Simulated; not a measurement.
# AlHO₂: field gradients at two levels of theory

Cell: an entry of the Crystallography Open Database (COD), ions relaxed with PBE at fixed cell.

```
CELL_PARAMETERS angstrom
9.36900 0.00000 0.00000
0.00000 2.82810 0.00000
0.00000 0.00000 4.35400
ATOMIC_POSITIONS crystal
Al 0.85786 0.25000 0.04947
Al 0.14214 0.75000 0.95053
Al 0.64214 0.75000 0.54947
Al 0.35786 0.25000 0.45053
H 0.09389 0.25000 0.41805
H 0.90611 0.75000 0.58195
H 0.40611 0.75000 0.91805
H 0.59389 0.25000 0.08195
O 0.19612 0.25000 0.69981
O 0.80388 0.75000 0.30019
O 0.30388 0.75000 0.19981
O 0.69612 0.25000 0.80019
O 0.05511 0.25000 0.19916
O 0.94489 0.75000 0.80084
O 0.44489 0.75000 0.69916
O 0.55511 0.25000 0.30084
```

Atoms are numbered from 1 in the order listed; like atoms form one site, named after its first atom.

First run. Method: Kohn–Sham DFT, PBE, plane waves and PAW, scalar-relativistic, 420 eV cutoff, Γ-centred 3×8×6 k-points, Fermi–Dirac smearing 0.02 eV.

| site | atom | V_zz (10²¹ V/m²) | η |
| --- | --- | --- | --- |
| Al | 1 | 0.67 | 0.73 |
| H | 5 | 2.21 | 0.02 |
| O9 | 9 | -2.60 | 0.59 |
| O13 | 13 | 7.50 | 0.12 |

Second run. The same atoms and settings, except that the functional is r2SCAN and the cutoff is 500 eV.

Problem. Given the first result, estimate the second.

Solution. 

```json
{"site": "Al", "atom": "1", "V_zz": "0.66", "η": "0.70", "change of V_zz": "-0.01"}
{"site": "H", "atom": "5", "V_zz": "2.10", "η": "0.03", "change of V_zz": "-0.11"}
{"site": "O9", "atom": "9", "V_zz": "-2.55", "η": "0.57", "change of V_zz": "+0.05"}
{"site": "O13", "atom": "13", "V_zz": "7.80", "η": "0.11", "change of V_zz": "+0.30"}
```

The largest change of V_zz is on O13, from 7.50 to 7.80. In per cent, |V_zz| changes by -2 on Al, -5 on H, -2 to +4 on O (all sites that start above 0.5).

The entry's hydrogen positions were far off; the other atoms hardly move on relaxation.
For the first run: At this cell the PBE pressure is 8 GPa, so with PBE the cell would grow if it were relaxed.
For the second run: The largest force is 0.4 eV/Å, so the atoms aren't at the calculated equilibrium and relaxing them would move these values. With these PAW files V_zz is typically within 2 to 3 % of all-electron values, but misses above 10 % occur on Al.

Run times: of two timed runs behind this (inputs of 16 atoms), the shorter took 35 s of wall time and the longer 67 s, on one thread of Arm Neoverse V2. Launch command: `dft run input.yaml --threads 1 --pin off --max-ram 2560MiB --backend cpu --events-out ev --progress --plain --runs-dir out`. The hosts were shared with other jobs. The program was a development build.
